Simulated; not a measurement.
# ZrN: relaxing cell and atoms and phonons, part 2 of 2

Aim: for ZrN, 2 runs in a chain (relaxing cell and atoms and phonons).

DFT PBE, scalar-relativistic, plane waves, PAW. Earlier steps stand in the parts before.

**3. Phonons**

The COD entry's cell or inner coordinates are ideal or old and differ from later refinements, so a difference from it is no clean test against experiment.

It takes the final geometry of step 2.

File input.yaml:

```yaml
crystal:
  lattice:
    - [0.0, 2.2198975388, 2.2198975388]
    - [2.2198975388, 0.0, 2.2198975388]
    - [2.2198975388, 2.2198975388, 0.0]
  atoms:
    - { symbol: Zr, position: [0.5, 0.5, 0.5] }
    - { symbol: "N", position: [0.0, 0.0, 0.0] }
scf:
  occupations: { method: methfessel_paxton, width: 0.1 }
output:
  forces: true
  stress: true
  eigenvalues: true
hamiltonian:
  xc: pbe
phonons:
  method: dfpt
  dielectric: false
  eigenvectors: false
  qmesh: [4, 4, 4]
  qpath:
    path:
      - [[0.0, 0.0, 0.0], [0.5, 0.0, 0.5], [0.625, 0.25, 0.625]]
      - [[0.375, 0.375, 0.75], [0.0, 0.0, 0.0], [0.5, 0.5, 0.5], [0.5, 0.25, 0.75], [0.5, 0.0, 0.5]]
    npoints: 20
kpoints:
  mp_grid: { grid: [16, 16, 16] }
```

Command:

```sh
$ dft run input.yaml --threads 4 --pin off --max-ram 12288MiB --backend cpu --events-out ev --progress --plain --runs-dir out
```

Standard output:

```text
Warning: RAYON_NUM_THREADS=4 ignored (pool sized by the plan → 4); use --threads N
Engine: dft, x86_64-unknown-linux-gnu
Pseudopotentials: kind: paw
Pseudopotential: Zr, paw, valence charge 12, recommended cutoff 420 eV (normal), Zr.paw
Pseudopotential: N, paw, valence charge 5, recommended cutoff 420 eV (normal), N.paw
Functional definition: PBE
  parameter kappa = 0.804
  parameter beta = 0.06672455060314922
  exchange = pbe_x(kappa = kappa, mu = beta*pi^2/3)
  correlation = pbe_c(beta = beta)
Crystal: 2 atoms, lattice volume = 21.879 Å³
Basis set: ecut = 420 eV, 411 PW (Γ), exchange–correlation on 48×48×48 points (8 copies of the dense FFT grid, shifted against one another)
Bands: 13, of which v1, the nominal top of the filled ones, is band 9 counted from 1 (8 counted from 0)
Symmetry: 48 space group operations
k-points: 145 of 4096
Non-local potential: Zr, projectors of the file, l = 0: 3, l = 1: 2, l = 2: 2, l = 3: 2
Non-local potential: N, projectors of the file, l = 0: 2, l = 1: 2, l = 2: 1
PAW form: soft (Blöchl's): semilocal exchange-correlation on the pseudo side does not see the compensation charge
PAW one-centre angular grid: Zr, 590 points (default); XC on 64 Gauss nodes
PAW one-centre angular grid: N, 110 points (default); XC on 64 Gauss nodes
Initial density: superposition of atomic densities (neutral atoms: chi_scale 0, normalization atom), corrected by the library's trained network
Initial wavefunctions: pseudopotential atomic-orbital guess
Functional: x = pbe(κ = 0.804, μ = 0.2195149727645171), c = pbe(β = 0.06672455060314922)
SCF iter   1: F=—  HF=-4571.094999 eV  |F-HF|=—  |Δ(HF+E_count)|=         —  Δρ=8.76e-4  dr2=8.57e-5  ethr=1.77e-3  ⟨swp⟩=5.0  Hψ=9258  notcnv=0
preconditioner: auto → none  [metal: Δε(μ)=0.015 eV  Ē_g=19.477 eV  σ=0.100 eV  W_gap=0.12  n_scr=8 (ndim 8)  ℏωp=30.7 eV  f_vac=0.000  D(μ)=0.84/eV (n_scr^D=8)  sad-step TF]
SCF iter   2: F=—  HF=-4571.094921 eV  |F-HF|=—  |Δ(HF+E_count)|=   7.81e-5  S|Δr|=    0.00e0  Δρ=5.72e-4  dr2=5.12e-5  ethr=5.04e-7  ⟨swp⟩=2.1  Hψ=4247  notcnv=0
SCF iter   3: F=—  HF=-4571.094944 eV  |F-HF|=—  |Δ(HF+E_count)|=   2.30e-5  S|Δr|=    0.00e0  Δρ=2.19e-4  dr2=5.45e-6  ethr=3.01e-7  ⟨swp⟩=2.0  Hψ=3080  notcnv=0
SCF iter   4: F=—  HF=-4571.094943 eV  |F-HF|=—  |Δ(HF+E_count)|=   1.14e-6  S|Δr|=    0.00e0  Δρ=7.15e-5  dr2=4.85e-7  ethr=3.21e-8  ⟨swp⟩=2.5  Hψ=3167  notcnv=0
SCF iter   5: F=—  HF=-4571.094942 eV  |F-HF|=—  |Δ(HF+E_count)|=   1.45e-6  S|Δr|=    0.00e0  Δρ=9.60e-6  dr2=1.33e-8  ethr=2.85e-9  ⟨swp⟩=2.4  Hψ=2843  notcnv=0
SCF iter   6: F=—  HF=-4571.094942 eV  |F-HF|=—  |Δ(HF+E_count)|=   2.95e-9  S|Δr|=    0.00e0  Δρ=4.18e-6  dr2=1.96e-9  ethr=7.80e-11  ⟨swp⟩=2.9  Hψ=3110  notcnv=0
SCF iter   7: F=—  HF=-4571.094942 eV  |F-HF|=—  |Δ(HF+E_count)|=  7.80e-10  S|Δr|=    0.00e0  Δρ=1.16e-6  dr2=1.33e-10  ethr=1.15e-11  ⟨swp⟩=2.5  Hψ=3130  notcnv=0
SCF iter   8: F=-4571.094942 eV  HF=-4571.094942 eV  |F-HF|=1.82e-12  |Δ(HF+E_count)|=  4.91e-11  S|Δr|=    0.00e0  Δρ=2.46e-8  dr2=5.18e-14  ethr=1.00e-12  ⟨swp⟩=4.8  Hψ=8929  notcnv=0
SCF 1 converged in 8 iterations: F = -4571.094942 eV  dr2 = 5.18e-14
phonons: the bands overlap, so this run is a metal and interpolates without the dipole-dipole term. If the crystal is really an insulator or semiconductor, its LO-TO splitting is missing
NSCF: frozen V_eff on 145 k-points
NSCF: frozen V_eff on 349 k-points
DFPT response loops at q = (0, 0, 0) (fractional): preconditioner auto → Kerker (q_TF=auto, 2.616 Å⁻¹) (partly filled bands, converged f_vac=0.000); β = 1.00, the filter's whole step (`scf.mixing.beta` (0.50) is not read by the response loops under this deck's `scf.mixing.preconditioner`; to damp them name `kerker` or `kerker_dos`, under which they read `scf.mixing.beta`, and type it under 1.00, their step now; both keys bind the ground state too); Broyden in place of MSR1
NSCF: frozen V_eff on 4352 k-points
DFPT response loops at q = (0, 0, 0.25) (fractional): mixed as the last ones told, above
NSCF: frozen V_eff on 2196 k-points
DFPT response loops at q = (0, 0, -0.5) (fractional): mixed as the last ones told, above
NSCF: frozen V_eff on 2320 k-points
DFPT response loops at q = (0, 0.25, 0.25) (fractional): mixed as the last ones told, above
NSCF: frozen V_eff on 8192 k-points
DFPT response loops at q = (0, 0.25, -0.5) (fractional): mixed as the last ones told, above
NSCF: frozen V_eff on 4352 k-points
DFPT response loops at q = (0, 0.25, -0.25) (fractional): mixed as the last ones told, above
NSCF: frozen V_eff on 1242 k-points
DFPT response loops at q = (0, -0.5, -0.5) (fractional): mixed as the last ones told, above
NSCF: frozen V_eff on 2320 k-points
DFPT response loops at q = (0.25, -0.5, -0.25) (fractional): mixed as the last ones told, above
SCF converged after 8 iterations
Stability not checked: this state was not tested for a lower state beside it, because cold or Methfessel-Paxton smearing, or corrected tetrahedra, fill the levels in a way that the test cannot read (fill_not_monotonic; see scf.lower_state_search)
Free energy (F): -4571.094942 eV
Harris-Foulkes:  -4571.094942 eV  (|F-HF|=1.82e-12)
Internal energy: -4571.094342 eV  (E = F + TS)
E sigma→0 (E₀):  -4571.094792 eV
Entropy (-TS):   -0.000599 eV (-0.300 meV/atom)
Fermi energy:    19.551722 eV
Step filling:    the computed levels leave a gap of 0.0170 eV = 0.2 smearing widths at the electron count; against every level under it full and every level over it empty, smearing changes F+E_penalty+E_count by -0.455 meV and its σ→0 estimate by -0.305 meV
--- Per-component energies (eV) ---
  E_band       = 5.538188
  E_kinetic    = 475.229649
  E_local      = -567.020467  (includes V_loc(G=0)·N_el)
  E_nonlocal   = 123.530202
  E_hartree    = 173.234215
  E_xc         = -226.494473
  E_vxc        = -273.744751  (∫ρ·V_xc dr)
  E_paw        = -3080.985796  (= ΣΔE_a)
  E_vpaw       = -98.925000  (= ΣTr[D̂ρ^β])
  E_aug_tail   = 0.000121  (compensation charges beyond the density's cutoff)
  E_ewald      = -1468.587793
  E_smearing   = -0.000599  (= −TS)
  E_closure    = -0.000000  (closes the sum)
  Σ components = -4571.094942   (vs F -4571.094942, Δ=0.00e0)
--- Forces (eV/Å), atoms counted from 1 ---
  atom   1  Zr     0.00000000    -0.00000000     0.00000000
  atom   2  N     -0.00000000     0.00000000     0.00000000
  max |Σ_I F_I| component: 1.91e-29 eV/Å
--- Stress (GPa, compression-positive) ---
       31.999329       0.000000       0.000000
       -0.000000      31.999329       0.000000
        0.000000      -0.000000      31.999329
  P = ⅓ Tr σ = 31.9993 GPa (319.993 kbar)
--- Band table (eV; the first three rows and the last of 145) ---
  k-point 0: bands = ["-29.7821", "-7.2856", "-7.2856", "-7.2856", "2.8766", "16.7686", "16.7686", "16.7686", "19.1081", "19.1081", "19.1081", "21.3636", "21.3636"]
  k-point 1: bands = ["-29.7740", "-7.3581", "-7.2903", "-7.2903", "2.9785", "16.4041", "16.5005", "16.5005", "19.2452", "19.2452", "19.2481", "21.7001", "21.7001"]
  k-point 2: bands = ["-29.7509", "-7.5587", "-7.3037", "-7.3037", "3.2653", "15.5739", "15.8983", "15.8983", "19.5194", "19.5976", "19.5976", "22.5554", "22.5554"]
  k-point 144: bands = ["-29.4937", "-8.1851", "-8.1851", "-7.8848", "4.0897", "13.7427", "14.7349", "14.7349", "20.6987", "20.6987", "24.7938", "25.0772", "26.3571"]
--- Phonons (Γ-DFPT): 2 representative perturbations + reference (Σ response iterations 6) ---
  ASR residual: 2.155e-5 → 0.000e0 eV/Å²; symmetrization residual: 1.516e-6 eV/Å²
  ASR residual per site (eV/Å²): 2.16e-5 4.46e-6
  Γ frequencies (cm⁻¹): 0.00 0.00 0.00 567.67 567.67 567.67
--- Phonons (arbitrary-q DFPT): 8 irreducible q on the 4×4×4 mesh ---
  q = [0.0000, 0.0000, 0.0000] (star 1, of the zone-centre solve; hermiticity 2.11e-7, symmetrization 1.20e-13): -0.00 -0.00 -0.00 567.67 567.67 567.67
  q = [0.0000, 0.0000, 0.2500] (star 8, 2 solved perturbations on 2176 of 4096 k-point pairs; hermiticity 1.39e-7, symmetrization 3.39e-14): 153.88 153.88 232.61 562.89 586.03 586.03
  q = [0.0000, 0.0000, -0.5000] (star 4, 2 solved perturbations on 1098 of 4096 k-point pairs; hermiticity 8.08e-14, symmetrization 2.99e-14): 194.27 194.27 235.15 547.22 569.38 569.38
  q = [0.0000, 0.2500, 0.2500] (star 6, 4 solved perturbations in 3616 linear systems a pass and spin channel, the states on 1160 of 4096 k-point pairs; hermiticity 1.63e-7, symmetrization 3.69e-14): 148.03 148.03 226.80 558.37 558.37 588.37
  q = [0.0000, 0.2500, -0.5000] (star 24, 4 solved perturbations in 12544 linear systems a pass and spin channel, the states on 4096 of 4096 k-point pairs; hermiticity 1.11e-7, symmetrization 1.25e-14): 197.09 208.35 251.99 546.69 570.25 581.87
  q = [0.0000, 0.2500, -0.2500] (star 12, 4 solved perturbations in 6672 linear systems a pass and spin channel, the states on 2176 of 4096 k-point pairs; hermiticity 1.43e-7, symmetrization 2.49e-14): 188.73 197.89 242.03 539.19 566.84 585.17
  q = [0.0000, -0.5000, -0.5000] (star 3, 4 solved perturbations in 1940 linear systems a pass and spin channel, the states on 621 of 4096 k-point pairs; hermiticity 8.32e-8, symmetrization 2.37e-14): 216.15 216.15 254.44 545.75 572.39 572.39
  q = [0.2500, -0.5000, -0.2500] (star 6, 4 solved perturbations in 3498 linear systems a pass and spin channel, the states on 1160 of 4096 k-point pairs; hermiticity 1.05e-7, symmetrization 3.33e-14): 189.26 236.86 236.86 540.95 540.95 555.77
  sum rule: each row above includes the acoustic sum rule's correction from the zone centre's row sums; it moved no ω² by more than (0.29 cm⁻¹)²
  mesh force constants: q→R imaginary residual 3.82e-18; ASR residual 2.155e-5 → 0.000e0 eV/Å²; symmetrization residual 1.776e-14 eV/Å²
  interpolated dispersion: 122 rows × 6 modes
  density of states and harmonic sums: on the 24×24×24 q-mesh, interpolated from the force constants of a 4×4×4 supercell (no non-analytic term)
  largest difference from the sums on the solved wave vectors: F 9.83e-3 eV, S 1.39e-5 and C_V 4.02e-6 eV/K
  zero-point energy: 0.143373 eV/cell   skipped modes (ω ≤ 0): 3   left out of the sums: 3.62e-5 of the cell's modes: C_V's classical limit lies that fraction below 3 k_B per atom; for a crystal, a wire or a layer, F and S can be off by more, and a phonons.interpolated_qmesh denser along its periods is the remedy for the sampling
```

Run time: 2.9 min. Hardware: 4 threads of Intel Xeon Platinum 8488C (Sapphire Rapids), shared host; peak memory 3.1 GiB.

From phbands.tsv, interpolated from the 4×4×4 mesh, the frequencies at the labelled points (cm⁻¹; i: imaginary):

```
point              frequencies
    X  216 216 254 546 572 572
    U  208 220 245 524 569 581
    K  208 220 245 524 569 581
    L  194 194 235 547 569 569
    W  189 237 237 541 541 556
```

Phonon density of states in bins of 20 cm⁻¹:

| bin centre (cm⁻¹) | share of modes (%) |
| --- | --- |
| 10 | 0.0 |
| 30 | 0.0 |
| 50 | 0.1 |
| 70 | 0.3 |
| 90 | 0.5 |
| 110 | 0.7 |
| 130 | 1.1 |
| 150 | 1.7 |
| 170 | 3.1 |
| 190 | 15.1 |
| 210 | 8.6 |
| 230 | 6.4 |
| 250 | 12.4 |
| 270 | 0.0 |
| 290 | 0.0 |
| 310 | 0.0 |
| 330 | 0.0 |
| 350 | 0.0 |
| 370 | 0.0 |
| 390 | 0.0 |
| 410 | 0.0 |
| 430 | 0.0 |
| 450 | 0.0 |
| 470 | 0.0 |
| 490 | 0.0 |
| 510 | 0.0 |
| 530 | 3.7 |
| 550 | 12.3 |
| 570 | 25.8 |
| 590 | 8.1 |

phthermo.tsv, divided by the number of atoms:

| T (K) | F_vib (meV) | S (k_B) | C_V (k_B) |
| --- | --- | --- | --- |
| 0 | 71.7 | 0.00 | 0.00 |
| 10 | 71.7 | 0.00 | 0.00 |
| 20 | 71.7 | 0.00 | 0.01 |
| 30 | 71.7 | 0.01 | 0.03 |
| 40 | 71.7 | 0.02 | 0.08 |
| 50 | 71.6 | 0.05 | 0.18 |
| 60 | 71.6 | 0.09 | 0.30 |
| 70 | 71.5 | 0.15 | 0.43 |
| 80 | 71.3 | 0.21 | 0.55 |
| 90 | 71.1 | 0.28 | 0.68 |
| 100 | 70.8 | 0.36 | 0.79 |
| 110 | 70.5 | 0.44 | 0.90 |
| 120 | 70.1 | 0.53 | 1.00 |
| 130 | 69.6 | 0.61 | 1.10 |
| 140 | 69.0 | 0.69 | 1.20 |
| 150 | 68.4 | 0.78 | 1.29 |
| 160 | 67.7 | 0.87 | 1.38 |
| 170 | 66.9 | 0.95 | 1.46 |
| 180 | 66.0 | 1.04 | 1.54 |
| 190 | 65.1 | 1.12 | 1.62 |
| 200 | 64.1 | 1.21 | 1.69 |
| 210 | 63.0 | 1.29 | 1.76 |
| 220 | 61.9 | 1.38 | 1.82 |
| 230 | 60.7 | 1.46 | 1.89 |
| 240 | 59.4 | 1.54 | 1.94 |
| 250 | 58.0 | 1.62 | 2.00 |
| 260 | 56.6 | 1.70 | 2.05 |
| 270 | 55.1 | 1.78 | 2.10 |
| 280 | 53.5 | 1.85 | 2.14 |
| 290 | 51.9 | 1.93 | 2.18 |
| 300 | 50.2 | 2.01 | 2.22 |
| 310 | 48.4 | 2.08 | 2.26 |
| 320 | 46.6 | 2.15 | 2.29 |
| 330 | 44.7 | 2.22 | 2.33 |
| 340 | 42.8 | 2.29 | 2.36 |
| 350 | 40.8 | 2.36 | 2.39 |
| 360 | 38.7 | 2.43 | 2.41 |
| 370 | 36.6 | 2.49 | 2.44 |
| 380 | 34.4 | 2.56 | 2.46 |
| 390 | 32.2 | 2.62 | 2.48 |
| 400 | 29.9 | 2.69 | 2.51 |
| 410 | 27.5 | 2.75 | 2.53 |
| 420 | 25.1 | 2.81 | 2.55 |
| 430 | 22.7 | 2.87 | 2.56 |
| 440 | 20.2 | 2.93 | 2.58 |
| 450 | 17.6 | 2.99 | 2.60 |
| 460 | 15.0 | 3.05 | 2.61 |
| 470 | 12.4 | 3.10 | 2.63 |
| 480 | 9.7 | 3.16 | 2.64 |
| 490 | 7.0 | 3.21 | 2.65 |
| 500 | 4.2 | 3.27 | 2.66 |
| 510 | 1.3 | 3.32 | 2.68 |
| 520 | -1.6 | 3.37 | 2.69 |
| 530 | -4.5 | 3.42 | 2.70 |
| 540 | -7.5 | 3.47 | 2.71 |
| 550 | -10.5 | 3.52 | 2.72 |
| 560 | -13.5 | 3.57 | 2.73 |
| 570 | -16.6 | 3.62 | 2.74 |
| 580 | -19.8 | 3.67 | 2.74 |
| 590 | -22.9 | 3.71 | 2.75 |
| 600 | -26.2 | 3.76 | 2.76 |
| 610 | -29.4 | 3.81 | 2.77 |
| 620 | -32.7 | 3.85 | 2.77 |
| 630 | -36.1 | 3.90 | 2.78 |
| 640 | -39.4 | 3.94 | 2.79 |
| 650 | -42.8 | 3.98 | 2.79 |
| 660 | -46.3 | 4.02 | 2.80 |
| 670 | -49.8 | 4.07 | 2.80 |
| 680 | -53.3 | 4.11 | 2.81 |
| 690 | -56.9 | 4.15 | 2.81 |
| 700 | -60.5 | 4.19 | 2.82 |
| 710 | -64.1 | 4.23 | 2.82 |
| 720 | -67.7 | 4.27 | 2.83 |
| 730 | -71.4 | 4.31 | 2.83 |
| 740 | -75.2 | 4.35 | 2.84 |
| 750 | -78.9 | 4.39 | 2.84 |
| 760 | -82.7 | 4.42 | 2.85 |
| 770 | -86.6 | 4.46 | 2.85 |
| 780 | -90.4 | 4.50 | 2.85 |
| 790 | -94.3 | 4.53 | 2.86 |
| 800 | -98.2 | 4.57 | 2.86 |
| 810 | -102.2 | 4.61 | 2.86 |
| 820 | -106.2 | 4.64 | 2.87 |
| 830 | -110.2 | 4.67 | 2.87 |
| 840 | -114.2 | 4.71 | 2.87 |
| 850 | -118.3 | 4.74 | 2.87 |
| 860 | -122.4 | 4.78 | 2.88 |
| 870 | -126.5 | 4.81 | 2.88 |
| 880 | -130.7 | 4.84 | 2.88 |
| 890 | -134.9 | 4.88 | 2.89 |
| 900 | -139.1 | 4.91 | 2.89 |
| 910 | -143.3 | 4.94 | 2.89 |
| 920 | -147.6 | 4.97 | 2.89 |
| 930 | -151.9 | 5.00 | 2.89 |
| 940 | -156.2 | 5.03 | 2.90 |
| 950 | -160.6 | 5.06 | 2.90 |
| 960 | -165.0 | 5.09 | 2.90 |
| 970 | -169.4 | 5.12 | 2.90 |
| 980 | -173.8 | 5.15 | 2.90 |
| 990 | -178.2 | 5.18 | 2.91 |
| 1000 | -182.7 | 5.21 | 2.91 |

**4. The runs side by side**

This closing draws on all 2 parts.

| step | volume (Å³/atom) | pressure (GPa) | energy (eV) | gap on the mesh (eV) | time |
| --- | --- | --- | --- | --- | --- |
| 2 | 10.94 | 32.0 | -4571.095 | 0.00 | 4.8 s |

| quantity | value |
| --- | --- |
| highest frequency on the q mesh | 588 cm⁻¹ |
| zero-point energy | 71.7 meV/atom |
| S and C_V at 300 K | 2.01 and 2.22 k_B/atom |

In words: On the 4×4×4 q mesh all modes are real. At 300 K the heat capacity has reached 74 % of the Dulong–Petit value: stiff, high modes are still partly frozen out. The final runs have no spin polarisation, so no magnetic state was tried and one may lie lower.
